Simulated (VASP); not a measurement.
# VO2: single point with LDA

The system is VO2.

```xyz
12
Lattice="5.3560 0.0000 0.0000 0.0000 4.5254 0.0000 -2.2935 0.0000 4.8693" Properties=species:S:1:pos:R:3 pbc="T T T"
V     0.7923    0.0914    1.0344
V     3.4170    2.3541    1.4002
V     2.2702    4.4340    3.8349
V    -0.3544    2.1713    3.4691
O    -1.5027    3.5651    4.3765
O     3.4186    1.3024    2.9274
O     4.5653    0.9603    0.4928
O    -0.3560    3.2230    1.9419
O     1.9350    1.3259    0.5064
O     2.2743    3.5886    1.9282
O     1.1276    3.1995    4.3629
O     0.7882    0.9368    2.9410
```

| Quantity | Value |
| --- | --- |
| Program | VASP 6.6.1 |
| Task | single point |
| Functional | LDA |
| Potentials or basis | VASP PAW LDA potentials, release 64 (V_sv, O) |
| Cutoff | 520 eV |
| k mesh | 6 × 6 × 6 |
| Occupations | gaussian, width 0.02 eV |
| Spin | no spin polarisation |
| Dipole correction | no |
| Further INCAR settings | ALGO = Normal; EDIFF = 1e-07; NBANDS = 62 |

The pressure is -10.6 GPa and the largest force is 0.536 eV/Å. The band gap on the k mesh is none (metal or under the smearing width).

Forces in eV/Å, atoms in the order of the input:
```
V   -0.391 -0.259 -0.258
V    0.391 -0.259  0.258
V    0.391  0.259  0.258
V   -0.391  0.259 -0.258
O    0.238 -0.035  0.371
O   -0.238 -0.035 -0.371
O   -0.238  0.035 -0.371
O    0.238  0.035  0.371
O    0.217  0.328  0.063
O   -0.217  0.328 -0.063
O   -0.217 -0.328 -0.063
O    0.217 -0.328  0.063
```

Stress tensor (GPa, compression positive):
```
 -9.59   0.00  -4.95
  0.00  -6.92   0.00
 -4.95   0.00 -15.37
```

Levels at points of the mesh, in eV from the Fermi level:
| k point | band 46 | band 47 | band 48 | band 49 | band 50 | band 51 | band 52 | band 53 | band 54 | band 55 |
| --- | --- | --- | --- | --- | --- | --- | --- | --- | --- | --- |
| (0.00, 0.00, 0.00) | -2.63 | -2.36 | -1.52 | -0.48 | -0.48 | -0.04 | 0.01 | 0.28 | 0.30 | 0.61 |
| (0.50, 0.00, 0.00) | -2.63 | -2.45 | -2.19 | -0.04 | -0.04 | 0.26 | 0.47 | 0.66 | 0.96 | 0.97 |
| (0.00, 0.50, 0.00) | -2.52 | -2.28 | -2.28 | -0.07 | -0.07 | 0.61 | 0.61 | 0.67 | 0.67 | 0.88 |
| (0.50, 0.50, 0.00) | -2.88 | -2.56 | -2.56 | 0.01 | 0.01 | 0.31 | 0.31 | 0.52 | 0.52 | 1.12 |
| (0.00, 0.00, 0.50) | -3.06 | -2.21 | -2.21 | -0.05 | -0.05 | 0.01 | 0.01 | 0.75 | 0.75 | 1.02 |
| (0.50, 0.00, 0.50) | -3.17 | -2.41 | -2.41 | -0.03 | -0.03 | 0.79 | 0.79 | 0.98 | 0.98 | 1.10 |
| (0.00, 0.50, 0.50) | -2.76 | -2.71 | -2.71 | -0.05 | -0.05 | 0.30 | 0.30 | 0.75 | 0.75 | 1.26 |
| (0.50, 0.50, 0.50) | -3.08 | -2.81 | -2.81 | -0.52 | -0.52 | -0.17 | -0.17 | 0.42 | 0.42 | 1.39 |

It took 17 min on 1 thread of Intel(R) Xeon(R) Platinum 8175M CPU @ 2.50GHz (Skylake/Cascade Lake), with other jobs on the host, peak memory 0.48 GiB.

Caveat: the run has no spin polarisation; semilocal functionals often make such compounds metallic where correlation or magnetic order opens a gap, which also shifts bond lengths. With open d or f shells a metallic result of LDA can be an artefact of self-interaction; +U or a hybrid may open a gap.
